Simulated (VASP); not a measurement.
# MnO (P6_3mc) in VASP: further runs, part 2 of 2

VASP 6.6.1. The steps go on from the part before.

## (3) Single point, PBEsol, collinear spin, ferromagnetic start

Contents of INCAR:

```
SYSTEM = MnO
PREC = Accurate ; ENCUT = 250
EDIFF = 1E-6 ; ISMEAR = 0
SIGMA = 0.05 ; LREAL = .FALSE.
LASPH = .TRUE. ; NELM = 100
ALGO = Normal ; ISIF = 2
LWAVE = .FALSE. ; LCHARG = .FALSE.
ISPIN = 2 ; MAGMOM = 4 4 0 0
LORBIT = 11 ; LMAXMIX = 4
GGA = PS ; NBANDS = 31
ADDGRID = .FALSE.
```

Contents of KPOINTS:

```
Automatic mesh
0
G
  4 4 3
  0 0 0
```

Contents of POSCAR:

```
MnO
1.0
    3.3717000000      0.0000000000      0.0000000000
   -1.6858500000      2.9199778539      0.0000000000
    0.0000000000      0.0000000000      5.3855000000
Mn O
2 2
Direct
    0.6666666667      0.3333333333      0.5109600000
    0.3333333333      0.6666666667      0.0109600000
    0.6666666667      0.3333333333      0.8754700000
    0.3333333333      0.6666666667      0.3754700000
```

Potentials or basis: VASP PAW PBE potentials, release 64 (Mn_pv, O).

Run with:

```
cat potpaw_PBE.64/Mn_pv/POTCAR potpaw_PBE.64/O/POTCAR > POTCAR
mpirun -np 1 vasp_std > vasp.out
```

OUTCAR:

```text
SYSTEM = MnO
   PREC = Accurate
   ENCUT = 250
   EDIFF = 1E-6
   ISMEAR = 0
   LREAL = .FALSE.
   LASPH = .TRUE.
   NELM = 100
   ISIF = 2
   ISPIN = 2
   LORBIT = 11
   GGA = PS

 Found      8 irreducible k-points:

 Following reciprocal coordinates:
            Coordinates               Weight
  0.000000  0.000000  0.000000      1.000000
  0.250000  0.000000  0.000000      6.000000
  0.500000  0.000000  0.000000      3.000000
  0.250000  0.250000  0.000000      6.000000
  0.000000  0.000000  0.333333      2.000000
  0.250000  0.000000  0.333333     12.000000
   k-points           NKPTS =      8   k-points in BZ     NKDIM =      8   number of bands    NBANDS=     31
   number of dos      NEDOS =    301   number of ions     NIONS =      4
   total plane-waves  NPLWV =   9072
   dimension x,y,z NGX =    18 NGY =   18 NGZ =   28
   dimension x,y,z NGXF=    36 NGYF=   36 NGZF=   56
   ions per type =               2   2
   NGX,Y,Z   is equivalent  to a cutoff of   8.88,  8.88,  8.64 a.u.
   NGXF,Y,Z  is equivalent  to a cutoff of  17.75, 17.75, 17.29 a.u.
 SYSTEM =  MnO
   PREC   = accura    normal or accurate (medium, high low for compatibility)
[... 487 lines left out ...]
  --------------------------------------------------------------------------------------
  -------------------------------------------------------------------------------------
  Total      -24.5708074    -24.5708074    -22.0772813      0.0000000      0.0000000      0.0000000
  in kB     -742.4641623   -742.4641623   -667.1164645      0.0000000      0.0000000      0.0000000
  external PRESSURE =    -717.3482630 kB  Pullay stress =       0.0000000 kB

 VOLUME and BASIS-vectors are now :
 -----------------------------------------------------------------------------
  energy-cutoff  :      250.00
  volume of cell :       53.02
      direct lattice vectors                 reciprocal lattice vectors
     3.371700000  0.000000000  0.000000000     0.296586292  0.171234175  0.000000000
    -1.685850000  2.919977854  0.000000000     0.000000000  0.342468351  0.000000000
     0.000000000  0.000000000  5.385500000     0.000000000  0.000000000  0.185683781

 POSITION                                       TOTAL-FORCE (eV/Angst)
 -----------------------------------------------------------------------------------
      1.68585      0.97333      2.75178         0.000000      0.000000     -0.655208
     -0.00000      1.94665      0.05903        -0.000000      0.000000     -0.655208
      1.68585      0.97333      4.71484         0.000000      0.000000      0.655208
     -0.00000      1.94665      2.02209        -0.000000      0.000000      0.655208
 -----------------------------------------------------------------------------------
    total drift:                                0.000001      0.000002     -0.004456

  FREE ENERGIE OF THE ION-ELECTRON SYSTEM (eV)
  ---------------------------------------------------
  free  energy   TOTEN  =       -34.8445864757 eV

  energy  without entropy=      -34.8439221064  energy(sigma->0) =      -34.84425429

 total charge

# of ion       s       p       d       tot
------------------------------------------
    1        0.245   6.256   4.968  11.469
    2        0.245   6.256   4.968  11.469
    3        1.737   3.559   0.000   5.296
    4        1.737   3.559   0.000   5.296
--------------------------------------------------
tot          3.965  19.629   9.936  33.530

 magnetization (x)

# of ion       s       p       d       tot
------------------------------------------
    1        0.036   0.066   4.318   4.420
    2        0.036   0.066   4.318   4.420
    3        0.018   0.175   0.000   0.193
    4        0.018   0.175   0.000   0.193
--------------------------------------------------
tot          0.107   0.482   8.637   9.225
```

OSZICAR:

```text
N       E                     dE             d eps       ncg     rms          rms(c)
DAV:   1     0.296727682182E+03    0.29673E+03   -0.14831E+04  1048   0.921E+02
DAV:   2    -0.183989584324E+02   -0.31513E+03   -0.29588E+03  1062   0.319E+02
DAV:   3    -0.382008674940E+02   -0.19802E+02   -0.19495E+02  1104   0.899E+01
DAV:   4    -0.383845086854E+02   -0.18364E+00   -0.18357E+00  1090   0.928E+00
DAV:   5    -0.383861606450E+02   -0.16520E-02   -0.16519E-02  1090   0.866E-01    0.212E+01
DAV:   6    -0.353085065658E+02    0.30777E+01   -0.19183E+01  1181   0.415E+01    0.196E+01
DAV:   7    -0.349430248168E+02    0.36548E+00   -0.20301E+00  1007   0.167E+01    0.125E+01
DAV:   8    -0.348818262627E+02    0.61199E-01   -0.30127E-01  1146   0.387E+00    0.636E+00
DAV:   9    -0.348406903644E+02    0.41136E-01   -0.59148E-02  1006   0.221E+00    0.948E-01
DAV:  10    -0.348439622976E+02   -0.32719E-02   -0.16779E-02  1062   0.107E+00    0.282E-01
DAV:  11    -0.348443862809E+02   -0.42398E-03   -0.13407E-03  1125   0.247E-01    0.896E-02
DAV:  12    -0.348445326166E+02   -0.14634E-03   -0.10992E-04  1111   0.702E-02    0.389E-02
DAV:  13    -0.348445714573E+02   -0.38841E-04   -0.34221E-05  1076   0.290E-02    0.296E-02
DAV:  14    -0.348445854797E+02   -0.14022E-04   -0.93503E-06  1048   0.203E-02    0.122E-02
DAV:  15    -0.348445865904E+02   -0.11108E-05   -0.16446E-06   877   0.762E-03    0.257E-03
DAV:  16    -0.348445864757E+02    0.11467E-06   -0.21527E-07   610   0.323E-03
   1 F= -.34844586E+02 E0= -.34844254E+02  d E =-.664369E-03  mag=     9.9584
```

stdout:

```text
POSCAR found type information on POSCAR MnO
 POSCAR found :  2 types and       4 ions
 scaLAPACK will be used
 -----------------------------------------------------------------------------
|                                                                             |
|                                                                             |
|     You enforced a specific xc type in the INCAR file but a different       |
|     I HOPE YOU KNOW WHAT YOU ARE DOING!                                     |
|                                                                             |
 -----------------------------------------------------------------------------

 LDA part: xc-table for (Slater+PW92), standard interpolation
 POSCAR, INCAR and KPOINTS ok, starting setup
 FFT: planning ... GRIDC
 FFT: planning ... GRID_SOFT
 FFT: planning ... GRID
 WAVECAR not read
 entering main loop
```

It took 11 s on 1 thread of AMD EPYC 9R45 (Zen 5), shared host; peak memory 0.1 GiB.

The run converged, but a check on its numbers failed (symmetry, net force, bounds or a known fault of this set-up), so they aren't taken as properties of the crystal.

Caveat: the k mesh is coarse (spacing up to 0.54 Å⁻¹), so the values aren't converged; the cutoff lies under the usual one of these potentials, so the numbers hold a large basis-set error; the pressure on the cell as given is tens of GPa; the PAW data sets were made with another functional, which shifts forces and pressure a little; semilocal functionals often make such compounds metallic where correlation or magnetic order opens a gap, which also shifts bond lengths; only a ferromagnetic start was run, and an antiferromagnetic order may lie lower in energy.

## (4) Single point, PBEsol, collinear spin, ferromagnetic start

Changes to INCAR since step 3:

```diff
@@ -1,3 +1,3 @@
 SYSTEM = MnO
-PREC = Accurate ; ENCUT = 250
+PREC = Accurate ; ENCUT = 550
 EDIFF = 1E-6 ; ISMEAR = 0
```

Contents of KPOINTS:

```
Automatic mesh
0
G
  3 3 2
  0 0 0
```

POSCAR is that of step 3.

Run with:

```
cat potpaw_PBE.64/Mn_pv/POTCAR potpaw_PBE.64/O/POTCAR > POTCAR
mpirun -np 1 vasp_std > vasp.out
```

It took 20 s on 1 thread of AMD EPYC 9R45 (Zen 5), shared host; peak memory 0.17 GiB.

The run converged, but some of its settings lie outside the range that counts as converged, so its numbers aren't taken as properties of the crystal.

Results:

```
Free energy                                           : -34.2631 eV
Pressure                                              : 0.8 GPa
Largest force                                         : 0.611 eV/Å
Band gap on the k mesh                                : none (metal or under the smearing width)
Net moment                                            : 9.88 μB per cell
Site moments                                          : Mn +4.38; O +0.20 μB
Valence electrons inside the program's atomic spheres : Mn 11.43; O 4.99
```

Caveat: the k mesh is coarse (spacing up to 0.72 Å⁻¹), so the values aren't converged; the PAW data sets were made with another functional, which shifts forces and pressure a little; semilocal functionals often make such compounds metallic where correlation or magnetic order opens a gap, which also shifts bond lengths; only a ferromagnetic start was run, and an antiferromagnetic order may lie lower in energy.

## (5) For comparison

An earlier run on the cell as given: functional PBE; potentials or basis VASP PAW PBE potentials, release 64 (Mn_pv, O); cutoff 520 eV; k mesh 9 × 9 × 5; occupations fermi-dirac, width 0.05 eV; collinear spin, ferromagnetic start; starting moments [4.0, 4.0, 0.0, 0.0] μB.

* Pressure: 6.5 GPa
* Largest force: 0.663 eV/Å
* Band gap on the k mesh: none (metal or under the smearing width)
* Net moment: 9.99 μB per cell
* Site moments: Mn +4.41; O +0.20 μB
* Valence electrons inside the program's atomic spheres: Mn 11.43; O 5.02
